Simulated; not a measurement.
## Na2SO4, one structure, two calculations

Cell: an entry of the Crystallography Open Database (COD), its atoms then relaxed with PBE in this cell.

```cif
data_Na2SO4
_symmetry_space_group_name_H-M 'Fddd:1'
_symmetry_Int_Tables_number 70
_cell_length_a 5.8680
_cell_length_b 9.8290
_cell_length_c 12.3020
_cell_angle_alpha 90.000
_cell_angle_beta 90.000
_cell_angle_gamma 90.000
loop_
_atom_site_label
_atom_site_type_symbol
_atom_site_symmetry_multiplicity
_atom_site_Wyckoff_symbol
_atom_site_fract_x
_atom_site_fract_y
_atom_site_fract_z
Na Na 16 f 0.2500 0.4347 0.2500
S S 8 b 0.7500 0.7500 0.7500
O O 32 h 0.6028 0.6600 0.8186
```

One atom of each set is listed; the run and its k-mesh use a cell of 14 atoms with edges of 7.87, 6.81, 5.72 Å.

First run. All values are calculated (DFT, PBE, plane waves and PAW, scalar-relativistic, 420 eV cutoff, Γ-centred 5×5×5 k-points, Fermi–Dirac smearing 0.02 eV), not measured.

```tsv
site	V_zz (10²¹ V/m²)	η
Na	-1.15	0.56
S	0.31	0.60
O	13.63	0.10
```

Second run. The same atoms and settings, except that the functional is r2SCAN and the cutoff is 500 eV.

(1) Given the first result, estimate the second.

## Answers

(1) 

```tsv
site	V_zz	η	change of V_zz
Na	-1.20	0.59	-0.05
S	0.34	0.37	+0.03
O	14.08	0.10	+0.45
```

The largest change of V_zz is on O, from 13.63 to 14.08. In per cent, |V_zz| changes by +4 on Na, +3 on O (all sites that start above 0.5). Where |V_zz| stays above 0.1, η moves most on S, from 0.60 to 0.37.

For the second run: The largest force is 0.7 eV/Å, so the atoms aren't at the calculated equilibrium and relaxing them would move these values.

Timing: of two timed runs behind this (inputs of 14 atoms), the shorter took 56 s of wall time and the longer 59 s, on one thread of Arm Neoverse V1. Launch command: `dft run input.yaml --threads 1 --pin off --max-ram 2560MiB --backend cpu --events-out ev --progress --plain --runs-dir out`. The hosts were shared, and the program was a development build.
